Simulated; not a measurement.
AlN: the effect of functional

Crystal: AlN.

```
CELL_PARAMETERS angstrom
3.11300 0.00000 0.00000
-1.55650 2.69594 0.00000
0.00000 0.00000 4.98100
ATOMIC_POSITIONS crystal
Al 0.66667 0.33333 0.50000
Al 0.33333 0.66667 0.00000
N 0.66667 0.33333 0.88000
N 0.33333 0.66667 0.38000
```

Alike in all runs:

| Property | Result |
| --- | --- |
| Program | unnamed code |
| Task | band structure |
| Potentials or basis | all-electron LAPW, scalar-relativistic |
| Cutoff | 346 eV (chosen from the basis error) |
| Basis error allowed | 0.002 eV/atom |
| k mesh | 10 × 10 × 6 |
| Occupations | fermi-dirac, width 0.05 eV |
| Spin | no spin polarisation |

Question: One run gave: gap on the mesh 4.24 eV; pressure -4.6 GPa; largest force 0.12 eV/Å. Which functional did it use?
A. r2SCAN
B. LDA
C. PBEsol

Answer: B.

| functional | gap on the mesh (eV) | pressure (GPa) | largest force (eV/Å) |
| --- | --- | --- | --- |
| LDA | 4.24 | -4.6 | 0.12 |
| PBEsol | 4.14 | 0.1 | 0.13 |
| r2SCAN | 4.89 | -0.9 | 0.12 |

Runs at the PBE level aren't shown here.

Wall-clock times with 4 atoms in the input: PBEsol band structure, 19 s; LDA band structure, 20 s; r2SCAN band structure, 22 s. They ran on 2 threads of Arm Neoverse V2. This isn't a like-for-like benchmark. The hosts were shared with other jobs. The program was a development build.
